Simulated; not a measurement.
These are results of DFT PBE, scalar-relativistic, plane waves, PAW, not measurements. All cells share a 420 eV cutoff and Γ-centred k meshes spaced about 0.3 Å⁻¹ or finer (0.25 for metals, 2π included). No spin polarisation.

A is a structure of Ca3SnO on record, a cell as deposited in COD. B is the lowest cell that a search over 30 trial structures found, relaxed at this level.

A. Space group Pm-3m (No. 221), cubic, a = 4.834 Å. Ca has 2 O at 2.42 Å, 4 Sn at 3.42 Å and 8 Ca at 3.42 Å; Sn has 12 Ca at 3.42 Å; around O lie 6 Ca at 2.42 Å.

B. Space group Pm-3m (No. 221), cubic, a = 4.844 Å. Around Ca lie 2 O at 2.42 Å, 4 Sn at 3.43 Å and 8 Ca at 3.43 Å; around Sn lie 12 Ca at 3.43 Å; O has 6 Ca at 2.42 Å.

**Question.** Did the search find A's structure, and how do the energies compare once A is relaxed?

**Answer.** A relaxes into the same structure; its volume changes by 0.6 % to 22.73 Å³/atom. The two are level, and the search found it.

Some types were kept out of the candidates beforehand, so the set may lack a known form.

Of two of the runs behind this (PBE cell relaxation; inputs of 5 to 10 atoms), the shorter took 20 s of wall time and the longer 2.3 min, on one thread of Arm Neoverse V1. The hosts were shared, so the times are rough. The program was a development build.
